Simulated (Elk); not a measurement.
**NaCl and the effect of the functional**

Symmetry: Fm-3m, No. 225, cubic system. The conventional cell has a = 5.588 Å, b = 5.588 Å, c = 5.588 Å, α = 90.00°, β = 90.00°, γ = 90.00°. Cl (site symmetry m-3m) is surrounded by 6 Na at 2.79 Å. Na (site symmetry m-3m) is surrounded by 6 Cl at 2.79 Å.

The cell is a database's computed one, not the measured one.

Kept alike: task band structure; k mesh 8 × 8 × 8; occupations fermi-dirac, width 0.05 eV; no spin polarisation. Program: Elk, all-electron APW+lo. The mesh is that of the run's cell of 2 atoms. No spin-orbit coupling.

| functional | band gap (eV) |
| --- | --- |
| LDA | 4.807 |
| PBEsol | 5.052 |
| TB-mBJ | 8.403 |

Gaps are the smaller of the mesh's and the band path's.

Problem. What does the functional change here?

Solution. The band gap runs from 4.807 (LDA) to 8.403 eV (TB-mBJ).

Wall-clock times with 2 atoms in the input: LDA band structure, 6.3 s; PBEsol band structure, 6.4 s; TB-mBJ band structure, 23 s. They ran on 4 threads of Intel Xeon Platinum 8488C (Sapphire Rapids). Each time covers all that its run computed. The hosts were shared with other jobs.
